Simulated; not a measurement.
**SiC: Li interstitial**

Level of theory: DFT PBE, scalar-relativistic, plane waves, PAW. Settings: 420 eV cutoff, 2×2×2 k-mesh, Gaussian smearing of 0.01 eV, collinear spin in charge 0 alone.

Host crystal, relaxed:

```
Si C
1.0
     0.00000    2.18986    2.18986
     2.18986    0.00000    2.18986
     2.18986    2.18986    0.00000
Si C
1 1
Direct
  0.25000 0.25000 0.25000
  0.00000 0.00000 0.00000
```

Supercell of 32 atoms, rows in host cell vectors: 1 1 -3; -3 1 1; 1 1 1. Atoms relax at the host's cell, keeping the symmetry that the supercell leaves at the site. The cell is small, so energies carry finite-size errors of tenths of an eV. The host's Kohn–Sham gap is 1.37 eV. Atoms are taken from and returned to the elements' standard states. Charged cells are corrected for image charges with the computed static dielectric tensor (mean 10.4) and aligned with the host's potential at far atoms (alignment terms reach 0.10 eV). No band-filling term is added, and the Fermi level counts from the host's valence band top.

Defect: Li interstitial at (0.500, 0.500, 0.500) of the host cell.

**Question.** What is the formation energy of the neutral defect?

**Answer.** 3.09 eV.

**Question.** Does the neutral defect carry a moment, and how do its surroundings relax?

**Answer.** It changes the cell's moment by 0.25 μB (a fraction, from partly filled bands). The nearest neighbours before are 4 Si at 1.90 Å, 6 C at 2.19 Å; after relaxation the atoms near the site are 4 Si at 2.05 Å, 6 C at 2.17 Å; the largest move is 0.15 Å.

**Question.** Charges +1, 0 were computed. Which is stable where in the gap?

**Answer.** Among the charges computed the stable one is +1 at the valence band top and stays so across the gap. In charge 0 the extra carrier would gain by moving to a band edge of the host, so it isn't bound in the gap. In charge 0 the cell has partly filled bands: a level of the defect may be part filled, the carrier may sit in the host's bands, or levels may cross between the k points, so transitions that involve it are doubtful. Other sites of the defect weren't tried. Levels between neighbouring charges: (+1/0) 1.57 eV.

Timing: 6 of the runs behind this took 1.4 to 25 s of wall time each (median 2.9 s), on 1 to 4 threads of Arm Neoverse V1 (where recorded). For example: PBE single point (32 atoms), 2.4 s on 4 threads; PBE relaxation (2 runs, 33 atoms), 7.2 to 25 s each on 4 threads. Launch command of the longest: `dft run input.yaml --threads 4 --pin off --max-ram 8192MiB --backend cpu --events-out ev --progress --plain --runs-dir out`. Each time covers all that its run computed. Some machines were shared, and the program was a development build.
